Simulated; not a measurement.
# LuBi (Fm-3m): convergence with wavefunction cutoff

Aim: find how far wavefunction cutoff must go before the results for LuBi settle, at PBE. This setting moves, with any that are tied to it; all else stays.

All numbers are computed with an electronic-structure code; they aren't measurements. Logs are shortened: lines on timing, memory, paths and dates and some standing lists are left out, and cuts for length are marked.

## 1. The crystal as given

The structure is cubic, space group Fm-3m (No. 225). Conventional cell: a = 6.204 Å, b = 6.204 Å, c = 6.204 Å, α = 90.00°, β = 90.00°, γ = 90.00°. Bi (site symmetry m-3m) is surrounded by 6 Lu at 3.10 Å. Lu (site symmetry m-3m) is surrounded by 6 Bi at 3.10 Å.

The cell comes from a database or a generator and needn't be the stable form of this composition.

## 2. With wavefunction cutoff 400 eV

The input, input.yaml:

```yaml
crystal:
  lattice:
    - [0.0, 3.1019669897, 3.1019669897]
    - [3.1019669897, 0.0, 3.1019669897]
    - [3.1019669897, 3.1019669897, 0.0]
  atoms:
    - { symbol: Bi, position: [0.0, 0.0, 0.0] }
    - { symbol: Lu, position: [0.5, 0.5, 0.5] }
hamiltonian:
  xc: pbe
  pseudopotentials: { kind: nc }
kpoints:
  mp_grid: { grid: [6, 6, 6] }
scf:
  occupations: { method: gaussian, width: 0.1 }
output:
  forces: true
  stress: true
  eigenvalues: true
basis:
  ecutwfc: "400 eV"
```

Potentials or basis: NC with PseudoDojo standard (PBE files).

Launch:

```bash
> dft run input.yaml --threads 2 --pin off --max-ram 5632MiB --backend cpu --events-out ev --progress --plain --runs-dir out
```

Run time: 1.9 s. Hardware: 2 threads of Arm Neoverse V1, shared host; peak memory 0.26 GiB.

What came out:

* Free energy: -8775.4111 eV
* Pressure: -42.8 GPa
* Band gap on the k mesh: none (metal or under the smearing width)

## 3. With wavefunction cutoff 500 eV

input.yaml: that of step 2 with these lines changed.

```diff
@@ -20,2 +20,2 @@
 basis:
-  ecutwfc: "400 eV"
+  ecutwfc: "500 eV"
```

Potentials or basis: NC with PseudoDojo standard (PBE files).

Launch:

```bash
> dft run input.yaml --threads 2 --pin off --max-ram 5632MiB --backend cpu --events-out ev --progress --plain --runs-dir out
```

It took 3.1 s on 2 threads of Arm Neoverse V1, shared host; peak memory 0.28 GiB.

Results:

- Free energy: -8934.6853 eV
- Pressure: -17.2 GPa
- Band gap on the k mesh: none (metal or under the smearing width)

## 4. With wavefunction cutoff 600 eV

input.yaml: that of step 3 with these lines changed.

```diff
@@ -20,2 +20,2 @@
 basis:
-  ecutwfc: "500 eV"
+  ecutwfc: "600 eV"
```

Launch:

```bash
> dft run input.yaml --threads 2 --pin off --max-ram 5632MiB --backend cpu --events-out ev --progress --plain --runs-dir out
```

It took 2.7 s on 2 threads of Arm Neoverse V1, shared host; peak memory 0.3 GiB.

Results:

```yaml
Free_energy: -9094.4636 eV
Pressure: -8.2 GPa
Band_gap_on_the_k_mesh: none (metal or under the smearing width)
```

## 5. With wavefunction cutoff 700 eV

input.yaml: that of step 4 with these lines changed.

```diff
@@ -20,2 +20,2 @@
 basis:
-  ecutwfc: "600 eV"
+  ecutwfc: "700 eV"
```

Launch:

```bash
> dft run input.yaml --threads 2 --pin off --max-ram 5632MiB --backend cpu --events-out ev --progress --plain --runs-dir out
```

Run time: 2.1 s. Hardware: 2 threads of Arm Neoverse V1, shared host; peak memory 0.32 GiB.

Results:

```
Free energy            : -9189.6119 eV
Pressure               : -2.0 GPa
Band gap on the k mesh : none (metal or under the smearing width)
```

## 6. With wavefunction cutoff 850 eV

input.yaml: that of step 5 with these lines changed.

```diff
@@ -20,2 +20,2 @@
 basis:
-  ecutwfc: "700 eV"
+  ecutwfc: "850 eV"
```

Potentials or basis: NC with PseudoDojo standard (PBE files).

Launch:

```bash
> dft run input.yaml --threads 2 --pin off --max-ram 5632MiB --backend cpu --events-out ev --progress --plain --runs-dir out
```

Run time: 2.2 s. Hardware: 2 threads of Arm Neoverse V1, shared host; peak memory 0.36 GiB.

Results (log left out):

| Property | Result |
| --- | --- |
| Free energy | -9251.7120 eV |
| Pressure | 0.2 GPa |
| Band gap on the k mesh | none (metal or under the smearing width) |

## 7. With wavefunction cutoff 1000 eV

input.yaml: that of step 6 with these lines changed.

```diff
@@ -20,2 +20,2 @@
 basis:
-  ecutwfc: "850 eV"
+  ecutwfc: "1000 eV"
```

Launch:

```bash
> dft run input.yaml --threads 2 --pin off --max-ram 5632MiB --backend cpu --events-out ev --progress --plain --runs-dir out
```

Wall time 2.8 s (2 threads of Arm Neoverse V1, shared host); peak memory 0.39 GiB.

It converged, with:

- Free energy: -9266.4417 eV
- Pressure: 0.8 GPa
- Band gap on the k mesh: none (metal or under the smearing width)

## 8. With wavefunction cutoff 1200 eV

input.yaml: that of step 7 with these lines changed.

```diff
@@ -20,2 +20,2 @@
 basis:
-  ecutwfc: "1000 eV"
+  ecutwfc: "1200 eV"
```

Launch:

```bash
> dft run input.yaml --threads 2 --pin off --max-ram 5632MiB --backend cpu --events-out ev --progress --plain --runs-dir out
```

Wall time 3.8 s (2 threads of Arm Neoverse V1, shared host); peak memory 0.43 GiB.

Results (log left out):

| Property | Result |
| --- | --- |
| Free energy | -9268.3636 eV |
| Pressure | 1.0 GPa |
| Band gap on the k mesh | none (metal or under the smearing width) |

## 9. With wavefunction cutoff 1400 eV

input.yaml: that of step 8 with these lines changed.

```diff
@@ -20,2 +20,2 @@
 basis:
-  ecutwfc: "1200 eV"
+  ecutwfc: "1400 eV"
```

Potentials or basis: NC with PseudoDojo standard (PBE files).

Launch:

```bash
> dft run input.yaml --threads 2 --pin off --max-ram 5632MiB --backend cpu --events-out ev --progress --plain --runs-dir out
```

Wall time 4.8 s (2 threads of Arm Neoverse V1, shared host); peak memory 0.48 GiB.

Results (log left out):

```yaml
Free_energy: -9268.3879 eV
Pressure: 1.0 GPa
Band_gap_on_the_k_mesh: none (metal or under the smearing width)
```

## 10. With wavefunction cutoff 1700 eV

input.yaml: that of step 9 with these lines changed.

```diff
@@ -20,2 +20,2 @@
 basis:
-  ecutwfc: "1400 eV"
+  ecutwfc: "1700 eV"
```

Potentials or basis: NC with PseudoDojo standard (PBE files).

Launch:

```bash
> dft run input.yaml --threads 2 --pin off --max-ram 5632MiB --backend cpu --events-out ev --progress --plain --runs-dir out
```

Output:

```text
Warning: RAYON_NUM_THREADS=2 ignored (pool sized by the plan → 2); use --threads N
Engine: dft, aarch64-unknown-linux-gnu
Pseudopotentials: kind: nc
Pseudopotential: Bi, nc, valence charge 15, recommended cutoff 897.975746 eV (normal), Bi.nc.paw
Pseudopotential: Lu, nc, valence charge 25, recommended cutoff 1360.569312 eV (normal), Lu.nc.paw (PseudoDojo's, or run here from an input of PseudoDojo's: the run reads no file of this project's for it)
Functional definition: PBE
  parameter kappa = 0.804
  parameter beta = 0.06672455060314922
  exchange = pbe_x(kappa = kappa, mu = beta*pi^2/3)
  correlation = pbe_c(beta = beta)
Crystal: 2 atoms, lattice volume = 59.695 Å³
Basis set: ecut = 1700 eV, 9505 PW (Γ), exchange–correlation on 120×120×120 points (8 copies of the dense FFT grid, shifted against one another)
Bands: 24, of which v1, the nominal top of the filled ones, is band 20 counted from 1 (19 counted from 0)
Symmetry: 48 space group operations
Space group: Fm-3m (ITA 225), of the structure as read, at distance tolerance 3.9e-5 Å
k-points: 16 of 216
Non-local potential: Bi, projectors of the file, l = 0: 3, l = 1: 3, l = 2: 2, l = 3: 1
Non-local potential: Lu, projectors of the file, l = 0: 2, l = 1: 2, l = 2: 2, l = 3: 2
Initial density: superposition of atomic densities (chi_scale 0.1, normalization cell, long waves kept (reshape's long-wave potential 0.00 eV rms))
Initial wavefunctions: pseudopotential atomic-orbital guess
Functional: x = pbe(κ = 0.804, μ = 0.2195149727645171), c = pbe(β = 0.06672455060314922)
SCF iter   1: F=—  HF=-9268.969310 eV  |F-HF|=—  |Δ(HF+E_count)|=         —  Δρ=4.91e-2  dr2=1.73e0  ethr=3.10e-3  ⟨swp⟩=10.3  Hψ=2389  notcnv=0
preconditioner: auto → none  [insulator: Δε(μ)=0.409 eV  Ē_g=15.710 eV  σ=0.100 eV  W_gap=0.51  n_scr=14 (ndim 8)  ℏωp=29.6 eV  f_vac=0.000  D(μ)=0.69/eV (n_scr^D=0)  ε∞_Penn≈4.6]
SCF iter   2: F=—  HF=-9268.453769 eV  |F-HF|=—  |Δ(HF+E_count)|=   5.16e-1  Δρ=2.04e-2  dr2=2.68e-1  ethr=3.10e-3  ⟨swp⟩=5.9  Hψ=1268  notcnv=0  defer=1
SCF iter   3: F=—  HF=-9268.386030 eV  |F-HF|=—  |Δ(HF+E_count)|=   6.77e-2  Δρ=8.48e-3  dr2=2.45e-2  ethr=6.69e-4  ⟨swp⟩=6.0  Hψ=1229  notcnv=0  defer=1
SCF iter   4: F=—  HF=-9268.389405 eV  |F-HF|=—  |Δ(HF+E_count)|=   3.38e-3  Δρ=2.33e-3  dr2=1.38e-3  ethr=6.13e-5  ⟨swp⟩=3.8  Hψ=1077  notcnv=0  defer=1
SCF iter   5: F=—  HF=-9268.389003 eV  |F-HF|=—  |Δ(HF+E_count)|=   4.02e-4  Δρ=5.48e-4  dr2=5.52e-5  ethr=3.46e-6  ⟨swp⟩=3.8  Hψ=990  notcnv=0  defer=1
SCF iter   6: F=—  HF=-9268.388419 eV  |F-HF|=—  |Δ(HF+E_count)|=   5.84e-4  Δρ=1.48e-4  dr2=6.47e-6  ethr=1.38e-7  ⟨swp⟩=4.3  Hψ=1069  notcnv=0  defer=1
SCF iter   7: F=—  HF=-9268.388416 eV  |F-HF|=—  |Δ(HF+E_count)|=   2.66e-6  Δρ=3.38e-5  dr2=2.96e-7  ethr=1.62e-8  ⟨swp⟩=4.1  Hψ=837  notcnv=0  defer=1
SCF iter   8: F=-9268.388416 eV  HF=-9268.388416 eV  |F-HF|=3.02e-9  |Δ(HF+E_count)|=   5.55e-8  Δρ=4.81e-6  dr2=5.11e-9  ethr=2.50e-10  ⟨swp⟩=14.6  Hψ=3022  notcnv=0
SCF 1 converged in 8 iterations: F = -9268.388416 eV  dr2 = 5.11e-9
SCF converged after 8 iterations
Free energy (F): -9268.388416 eV
Harris-Foulkes:  -9268.388416 eV  (|F-HF|=3.02e-9)
Internal energy: -9268.386024 eV  (E = F + TS)
E sigma→0 (E₀):  -9268.387220 eV
Entropy (-TS):   -0.002392 eV (-1.196 meV/atom)
Fermi energy:    13.125787 eV
--- Per-component energies (eV) ---
  E_band       = -82.155224
  E_kinetic    = 5307.156382
  E_local      = -8171.280127  (includes V_loc(G=0)·N_el)
  E_nonlocal   = -1939.461726
  E_hartree    = 2943.392044
  E_xc         = -1936.974190
  E_vxc        = -1165.359248  (∫ρ·V_xc dr)
  E_ewald      = -5471.218408
  E_smearing   = -0.002392  (= −TS)
  E_closure    = 0.000000  (closes the sum)
  Σ components = -9268.388416   (vs F -9268.388416, Δ=0.00e0)
--- Forces (eV/Å), atoms counted from 1 ---
  atom   1  Bi    -0.00000000     0.00000000     0.00000000
  atom   2  Lu     0.00000000    -0.00000000    -0.00000000
  max |Σ_I F_I| component: 2.02e-27 eV/Å
--- Stress (GPa, compression-positive) ---
        0.983683      -0.000000      -0.000000
       -0.000000       0.983683      -0.000000
       -0.000000      -0.000000       0.983683
  P = ⅓ Tr σ = 0.9837 GPa (9.837 kbar)
--- Band table (eV; the first three rows and the last of 16) ---
  k-point 0: bands = ["-43.7145", "-14.3298", "-14.3298", "-14.3298", "-8.8328", "-8.8328", "-8.7734", "-8.7734", "-8.7734", "1.6489", "7.6800", "7.7000", "7.7000", "7.7000", "7.7205", "7.7205", "7.7205", "14.1847", "14.1847", "14.1847", "14.4597", "14.4597", "14.4597", "15.2439"]
  k-point 1: bands = ["-43.7143", "-14.3423", "-14.3344", "-14.3344", "-8.8240", "-8.8240", "-8.7713", "-8.7702", "-8.7702", "1.9054", "7.6827", "7.6990", "7.7071", "7.7071", "7.7172", "7.7172", "7.7207", "11.6376", "12.8967", "12.8967", "14.6650", "14.8577", "14.8577", "16.8315"]
  k-point 2: bands = ["-43.7139", "-14.3670", "-14.3435", "-14.3435", "-8.8066", "-8.8066", "-8.7671", "-8.7637", "-8.7637", "2.5232", "7.6879", "7.7069", "7.7102", "7.7102", "7.7212", "7.7235", "7.7235", "9.3811", "11.8493", "11.8493", "15.0225", "15.5902", "15.5902", "17.8415"]
  k-point 15: bands = ["-43.7135", "-14.3627", "-14.3536", "-14.3515", "-8.8320", "-8.8096", "-8.7730", "-8.7579", "-8.7512", "2.8942", "7.6951", "7.6985", "7.7027", "7.7058", "7.7223", "7.7243", "7.7337", "10.1757", "10.8935", "11.0444", "14.6757", "15.4256", "16.3684", "16.8796"]
```

Wall time 6.1 s (2 threads of Arm Neoverse V1, shared host); peak memory 0.56 GiB.

Results:

```yaml
Free_energy: -9268.3884 eV
Pressure: 1.0 GPa
Band_gap_on_the_k_mesh: none (metal or under the smearing width)
```

## 11. Summary

```csv
wavefunction cutoff,"energy less the tightest run, at zero smearing (meV/atom)",pressure (GPa),SCF cycles,CPU time (s),peak memory (GiB)
400 eV,246498.46,-42.78,13,3.5,0.26
500 eV,166856.21,-17.19,16,5.9,0.28
600 eV,86962.82,-8.21,11,5.2,0.3
700 eV,39388.27,-1.95,9,4,0.32
850 eV,8338.16,0.18,8,4.2,0.36
1000 eV,973.33,0.84,8,5.4,0.39
1200 eV,12.39,0.97,8,7.3,0.43
1400 eV,0.27,0.98,8,9.4,0.48
1700 eV,0.00,0.98,8,12,0.56
```

Against the tightest run, the energy stays within 1 meV/atom from 1400 eV on; the pressure stays within 0.1 GPa from 1200 eV on. The tightest run that finished is the yardstick and may itself not be fully converged.

Caveats: spin-orbit coupling is left out, which moves the levels of the heavy elements.
